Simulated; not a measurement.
# SbPd: enthalpy under pressure, worked through

Level of theory: DFT r2SCAN, scalar-relativistic, plane waves, PAW. Run with 500 eV cutoff, 12×12×8 k-mesh, Gaussian smearing of 0.10 eV, no spin polarisation.

Reference structure (relaxed):

```xyz
4
Lattice="4.1098 0.0000 0.0000 -2.0549 3.5592 0.0000 0.0000 0.0000 5.6375" Properties=species:S:1:pos:R:3 pbc="T T T"
Sb    0.0000    2.3728    1.4094
Sb    2.0549    1.1864    4.2281
Pd    0.0000    0.0000    0.0000
Pd    0.0000    0.0000    2.8188
```

Cell and atoms were relaxed at each target pressure within the start's symmetry (P6_3/mmc), at zero temperature; other phases can be more stable under pressure. H = E + PV with P the target; E is the free energy at the smearing used, whose derivative the pressure is, per atom and counted from zero pressure.

```
P (GPa) V (Å³/atom) E − E0 (meV) H − H0 (meV)
      0       20.616           0.0           0.0
      2       20.277           2.1         255.2
      5       19.823          11.9         630.5
     10       19.180          41.7        1238.8
     20       18.182         133.5        2403.1
     40       16.791         387.9        4579.9
```

Q: Thermodynamics gives dH/dP = V along a relaxed path. Integrate V over P by the trapezoid rule and compare with the computed enthalpies.

A: With 1 eV/Å³ = 160.22 GPa, each step adds the mean volume times ΔP / 160.22:
```
P (GPa)  ∫V dP (meV) H − H0 (meV) difference (meV)
      2        255.2         255.2               0.0
      5        630.7         630.5               0.1
     10       1239.2        1238.8               0.4
     20       2405.2        2403.1               2.1
     40       4588.0        4579.9               8.1
```

V(P) curves upward, so the trapezoid rule runs high; integrating a smooth curve through the same points (P as a polynomial of degree 4 in ln V) puts that excess at about 7.9 meV at 40 GPa, against the 8.1 meV found.

Q: At 40 GPa, how much of the enthalpy change is stored energy and how much is the PV term?

A: E rises by 388 meV/atom and PV is 40 × 16.791 / 160.22 = 4192 meV/atom, so PV makes 92 % of ΔH. So between rival structures at high pressure a small difference in volume can outweigh the difference in energy: 1 % of this volume is worth 41.9 meV/atom at this pressure.

Q: What bulk modulus do the lowest pressures give?

A: From the pressures that the runs reached, -2.00 GPa (20.997 Å³) and 2.00 GPa (20.277 Å³), B = −ΔP/Δln V = 4.00 / 0.0349 = 115 GPa, a mean over that range.

Run times: 7 of the runs behind this (inputs of 4 atoms) needed 2.1 to 3.8 min of wall time each (median 2.9 min), on one thread of Arm Neoverse V1. For example: r2SCAN cell relaxation, 3.8 min. Launch command: `dft run input.yaml --threads 1 --pin off --max-ram 2560MiB --backend cpu --events-out ev --progress --plain --runs-dir out`. The hosts were shared, so the times are rough. The program was a development build.
